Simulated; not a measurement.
# CsH (Pm-3m): electron localisation function with HSE03

Aim: the electron localisation function of CsH with HSE03.

Program: an electronic-structure code. These are calculated values, not measurements. Logs are shortened: lines on timing, memory, paths and dates and some standing lists are left out, and cuts for length are marked.

### Step 1. The crystal as given

Symmetry: Pm-3m, No. 221, cubic system. The conventional cell has a = 3.818 Å, b = 3.818 Å, c = 3.818 Å, α = 90.00°, β = 90.00°, γ = 90.00°. Cs (site symmetry m-3m) is surrounded by 8 H at 3.31 Å. Around H (site symmetry m-3m) lie 8 Cs at 3.31 Å.

The cell comes from a database or a generator and needn't be the stable form of this composition.

### Step 2. Electron localisation function, HSE03

Contents of input.yaml:

```yaml
crystal:
  lattice:
    - [3.81840854, 0.0, 0.0]
    - [0.0, 3.81840854, 0.0]
    - [0.0, 0.0, 3.81840854]
  atoms:
    - { symbol: Cs, position: [0.0, 0.0, 0.0] }
    - { symbol: H, position: [0.5, 0.5, 0.5] }
hamiltonian:
  xc: { exchange: pbe, correlation: pbe, exx: { coeff: 0.25, omega: 0.3 } }
  pseudopotentials: { kind: nc }
kpoints:
  mp_grid: { grid: [4, 4, 4] }
scf:
  occupations: { method: gaussian, width: 0.05 }
output:
  forces: true
  stress: true
  eigenvalues: true
  write_density: true
  write_potential: true
  elf: true
  volumetric_format: npy
```

Potentials or basis: NC.

Command:

```sh
$ dft run input.yaml --threads 1 --pin off --max-ram 2560MiB --backend cpu --events-out ev --progress --plain --runs-dir out
```

Log:

```text
Warning: output.stress: scf.convergence.dr2_threshold = 1e-7 eV (the SCF's general default) is looser than the 2e-10 eV advised for a printed stress (1e-10 eV for each atom of the cell: 2). What an SCF threshold leaves in a stress goes as its square root, and in the free energy as the threshold itself, and one threshold admits the most on a small cell: of the crystals measured, under no hybrid functional and no lock of the moments, on runs that ended without the residual-converged pass, on stresses that held no estimate of that error, the worst erred by over 100 MPa in a component at 1e-7 eV an atom and by under 5 at 1e-10. Set scf.convergence.dr2_threshold to 2e-10 eV or tighter. The threshold is an SCF's pass mark: one that does not reach it within its budget of iterations ends unconverged, or closes short of it on a stop that the run arms, and scf.convergence.dr2_threshold's page says what that costs each kind of run
Warning: output.stress: scf.exx.energy_threshold = 1e-6 eV is looser than the 2e-8 eV advised for a stress under a hybrid functional (1e-8 eV for each atom of the cell: 2). Every SCF of the exchange loop can meet its threshold on dr2 while the loop round them stops early: no threshold on dr2 bounds what that leaves in the stress. Set scf.exx.energy_threshold to 2e-8 eV or tighter. The threshold is the loop's pass mark: a loop that does not reach it within its budget of cycles ends unconverged, and scf.exx.energy_threshold's page has the law
Warning: RAYON_NUM_THREADS=1 ignored (pool sized by the plan → 1); use --threads N
Engine: dft, aarch64-unknown-linux-gnu
Pseudopotentials: kind: nc
Pseudopotential: Cs, nc, valence charge 9, recommended cutoff 680.284656 eV (normal), Cs.nc.paw
Pseudopotential: H, nc, valence charge 1, recommended cutoff 979.609905 eV (normal), H.nc.paw
Functional definition: unnamed
  parameter a_1 = 0.25
  parameter omega_1 = 0.3/angstrom
  exchange = pbe_x + (-a_1)*pbe_x_sr(omega_1) + a_1*exact_x_sr(omega_1)
  correlation = pbe_c
Crystal: 2 atoms, lattice volume = 55.673 Å³
Basis set: ecut = 979.609905 eV, 3887 PW (Γ), exchange–correlation on 80×80×80 points (8 copies of the dense FFT grid, shifted against one another)
Bands: 9, of which v1, the nominal top of the filled ones, is band 5 counted from 1 (4 counted from 0)
Symmetry: 48 space group operations
Space group: Pm-3m (ITA 221), of the structure as read, at distance tolerance 3.8e-5 Å
k-points: 10 of 64
Non-local potential: Cs, projectors of the file, l = 0: 2, l = 1: 2, l = 2: 2, l = 3: 2
Non-local potential: H, projectors of the file, l = 0: 2, l = 1: 1
Initial density: superposition of atomic densities (chi_scale 0.1, normalization cell, long waves kept (reshape's long-wave potential 0.00 eV rms))
Initial wavefunctions: pseudopotential atomic-orbital guess
Functional: x = pbe(κ = 0.804, μ = 0.2195149727645171), c = pbe(β = 0.06672455060314922), warm-up for x = pbe(κ = 0.804, μ = 0.2195149727645171) + 0.25 (exact − pbe) at short range (hse, ω = 0.3 Å⁻¹), c = pbe(β = 0.06672455060314922)
SCF iter   1: F=—  HF=-652.323883 eV  |F-HF|=—  |Δ(HF+E_count)|=         —  Δρ=3.82e-2  dr2=1.37e0  ethr=1.00e-1  ⟨swp⟩=6.5  Hψ=312  notcnv=0
preconditioner: auto → none  [insulator: Δε(μ)=4.160 eV  Ē_g=11.755 eV  σ=0.050 eV  W_gap=1.00  n_scr=6 (ndim 8)  ℏωp=14.1 eV  f_vac=0.000  D(μ)=0.00/eV (n_scr^D=0)]
iter 2 solved again at ethr=2.15e-4 eV; its pass at ethr=1.37e-2 eV (dr2=2.15e-2 eV) is discarded
SCF iter   2: F=—  HF=-651.822668 eV  |F-HF|=—  |Δ(HF+E_count)|=   5.01e-1  Δρ=5.38e-3  dr2=2.18e-2  ethr=2.15e-4  ⟨swp⟩=6.1  Hψ=561  notcnv=0  defer=8
SCF iter   3: F=—  HF=-651.828945 eV  |F-HF|=—  |Δ(HF+E_count)|=   6.28e-3  Δρ=3.14e-3  dr2=3.60e-3  ethr=2.15e-4  ⟨swp⟩=3.5  Hψ=208  notcnv=0  defer=4
SCF iter   4: F=-651.832041 eV  HF=-651.832014 eV  |F-HF|=2.67e-5  |Δ(HF+E_count)|=   3.07e-3  Δρ=2.20e-4  dr2=2.33e-5  ethr=3.60e-5  ⟨swp⟩=3.7  Hψ=206  notcnv=0  defer=5
SCF 1 stopped early in 4 iterations: F = -651.832041 eV  dr2 = 2.33e-5
Initial density: handed on by an earlier stage of this run
Initial wavefunctions: those handed on with the density
Functional: x = pbe(κ = 0.804, μ = 0.2195149727645171) + 0.25 (exact − pbe) at short range (hse, ω = 0.3 Å⁻¹), c = pbe(β = 0.06672455060314922)
Exchange kernel: α = 0.2500, screened, ω = 0.3000 Å⁻¹, Wigner–Seitz truncation, v(0) = 502.3996 eV·Å³, q-mesh 4×4×4, nearest image of the exchange supercell L = 15.27 Å, pair-density grid 24×24×24 (sized by the pseudopotential files, 40×40×40 at the most)
Frozen-core exchange: scaled_semilocal
SCF iter   1: F=—  HF=-631.899263 eV  |F-HF|=—  |Δ(HF+E_count)|=         —  Δρ=6.42e-3  dr2=3.37e-2  ethr=2.33e-6  ⟨swp⟩=11.1  Hψ=609  notcnv=0
preconditioner: auto → none  [insulator: Δε(μ)=3.496 eV  Ē_g=12.814 eV  σ=0.050 eV  W_gap=1.00  n_scr=6 (ndim 8)  ℏωp=14.1 eV  f_vac=0.000  D(μ)=0.00/eV (n_scr^D=0)]
SCF iter   2: F=—  HF=-631.884057 eV  |F-HF|=—  |Δ(HF+E_count)|=   1.52e-2  Δρ=1.81e-3  dr2=1.88e-3  ethr=2.33e-6  ⟨swp⟩=4.6  Hψ=301  notcnv=0
SCF iter   3: F=—  HF=-631.886478 eV  |F-HF|=—  |Δ(HF+E_count)|=   2.42e-3  Δρ=6.17e-4  dr2=2.20e-4  ethr=2.33e-6  ⟨swp⟩=3.5  Hψ=175  notcnv=0  defer=3
SCF iter   4: F=—  HF=-631.886381 eV  |F-HF|=—  |Δ(HF+E_count)|=   9.72e-5  Δρ=8.87e-5  dr2=4.92e-6  ethr=2.05e-6  ⟨swp⟩=3.1  Hψ=186  notcnv=0
SCF iter   5: F=-631.886398 eV  HF=-631.886399 eV  |F-HF|=1.13e-6  |Δ(HF+E_count)|=   1.81e-5  Δρ=5.39e-5  dr2=1.99e-6  ethr=2.47e-8  ⟨swp⟩=4.8  Hψ=283  notcnv=0  defer=2
SCF 2 stopped early in 5 iterations: F = -631.886398 eV  dr2 = 1.99e-6
hybrid outer 1: dexx = +3.326e-3 eV, tail = 4.19e-6 eV
Exchange kernel: α = 0.2500, screened, ω = 0.3000 Å⁻¹, Wigner–Seitz truncation, v(0) = 502.3996 eV·Å³, q-mesh 4×4×4, nearest image of the exchange supercell L = 15.27 Å, pair-density grid 24×24×24 (sized by the pseudopotential files, 40×40×40 at the most)
Frozen-core exchange: scaled_semilocal
SCF iter   1: F=—  HF=-631.886412 eV  |F-HF|=—  |Δ(HF+E_count)|=         —  Δρ=1.43e-5  dr2=1.16e-7  ethr=2.10e-7  ⟨swp⟩=6.6  Hψ=285  notcnv=0
preconditioner: auto → none  [insulator: Δε(μ)=3.411 eV  Ē_g=12.912 eV  σ=0.050 eV  W_gap=1.00  n_scr=6 (ndim 8)  ℏωp=14.1 eV  f_vac=0.000  D(μ)=0.00/eV (n_scr^D=0)]
SCF iter   2: F=-631.886412 eV  HF=-631.886412 eV  |F-HF|=1.75e-9  |Δ(HF+E_count)|=   1.43e-8  Δρ=2.91e-6  dr2=9.36e-9  ethr=1.14e-9  ⟨swp⟩=3.8  Hψ=174  notcnv=0
SCF 3 converged in 2 iterations: F = -631.886412 eV  dr2 = 9.36e-9
  Residual-converged pass: ⟨swp⟩=4.8  Hψ=255  notcnv=0  max |occ|·‖R‖ = 2.4e-6 eV (tolerance 2.4e-6 eV)  dr2=9.31e-9  max |Δocc| = 0.0e0
hybrid outer 2: dexx = +3.638e-8 eV, tail = 1.88e-8 eV, Δε = 1.71e-3 eV (about 2.40e-4 eV left of the loop's levels)
hybrid SCF converged: 2 outer / 7 inner (+4 warm-up), last move |dexx| = 3.64e-8 eV, tail = 1.88e-8 eV
Stability not checked: this state was not tested for a lower state beside it, because the functional holds exact exchange (a hybrid, or Hartree-Fock), whose exchange loop this test does not read (fock_operator; see scf.lower_state_search)
Free energy (F): -631.886412 eV
Frozen-core exchange: scaled_semilocal
Harris-Foulkes:  -631.886412 eV  (|F-HF|=1.75e-9)
Internal energy: -631.886412 eV  (E = F + TS)
E sigma→0 (E₀):  -631.886412 eV
Fermi energy:    5.679191 eV
--- Per-component energies (eV) ---
  E_band       = -59.679956
  E_kinetic    = 153.653759
  E_local      = -302.107717  (includes V_loc(G=0)·N_el)
  E_nonlocal   = 83.725231
  E_hartree    = 75.114252
  E_xc         = -160.191470
  E_vxc        = -112.834974  (∫ρ·V_xc dr)
  E_exx        = -16.172352  (= α·E_x^exact, valence–valence)
  E_ewald      = -465.908117
  E_smearing   = -0.000000  (= −TS)
  E_closure    = 0.000002  (closes the sum)
  Σ components = -631.886412   (vs F -631.886412, Δ=-1.14e-13)
--- Forces (eV/Å), atoms counted from 1 ---
  atom   1  Cs    -0.00000000    -0.00000000     0.00000000
  atom   2  H      0.00000000    -0.00000000    -0.00000000
  max |Σ_I F_I| component: 1.31e-31 eV/Å
--- Stress (GPa, compression-positive) ---
        0.202583      -0.000000       0.000000
        0.000000       0.202583       0.000000
        0.000000       0.000000       0.202583
  P = ⅓ Tr σ = 0.2026 GPa (2.026 kbar)
--- Band table (eV; the first three rows and the last of 10) ---
  k-point 0: bands = ["-18.8975", "-4.1749", "-4.1749", "-4.1749", "1.9517", "8.0844", "8.0844", "12.1968", "14.4560"]
  k-point 1: bands = ["-18.8081", "-5.0898", "-4.0925", "-4.0925", "2.7912", "8.4383", "8.5422", "11.8088", "11.9930"]
  k-point 2: bands = ["-18.7152", "-5.8350", "-4.0074", "-4.0074", "3.7362", "7.3920", "8.9012", "10.9084", "10.9084"]
  k-point 9: bands = ["-18.3793", "-5.2282", "-5.2282", "-5.2282", "3.9745", "7.3848", "7.3848", "7.3848", "16.3720"]
```

Wall time 37 s (1 thread of Arm Neoverse V2, shared host); peak memory 0.4 GiB.

Results:

| Property | Result |
| --- | --- |
| Free energy | -631.8864 eV |
| Pressure | 0.2 GPa |
| Band gap on the k mesh | 3.41 eV, direct |

Caveat: the potentials were made for another functional, which shifts forces and pressure; spin-orbit coupling is left out, which moves the levels of the heavy elements; the thresholds are loose for stress.
